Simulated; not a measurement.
Crystal: CdTe.

```
CELL_PARAMETERS angstrom
4.63327 0.00000 0.00000
-2.31663 4.01253 0.00000
0.00000 0.00000 7.60243
ATOMIC_POSITIONS crystal
Te 0.66667 0.33333 0.87464
Te 0.33333 0.66667 0.37464
Cd 0.66667 0.33333 0.50036
Cd 0.33333 0.66667 0.00036
```

Measurements of this composition are mostly on another form, of space group No. 216.

Base run:

| Property | Result |
| --- | --- |
| Program | unnamed code |
| Functional | LDA |
| Potentials or basis | built-in PAW |
| Cutoff | 420 eV (not typed: the program's choice for these potentials) |
| k mesh | 7 × 7 × 4 |
| Occupations | fermi-dirac, width 0.05 eV |
| Spin | no spin polarisation |

Its results: band gap on the k mesh 0.43 eV, direct; pressure -2.8 GPa.

Question: The run is repeated on the same cell with these changes: functional from LDA to PBE. What comes out?

Answer: Band gap on the k mesh 0.69 eV, direct; pressure 1.0 GPa.

PBE binds less tightly than LDA, so the same cell stands under more pressure.

Caveats: spin-orbit coupling is left out, which moves the levels of the heavy elements; the PAW data sets come from PBE, with cores solved anew for the run's functional, which leaves a small shift of forces and pressure (some runs).

Wall-clock times with 4 atoms in the input: PBE band structure, 30 s on 2 threads of Intel Xeon at 2.7 GHz; LDA band structure, 47 s on one thread of Intel Xeon at 2.3 GHz. This isn't a like-for-like benchmark. The hosts were shared, and the program was a development build.
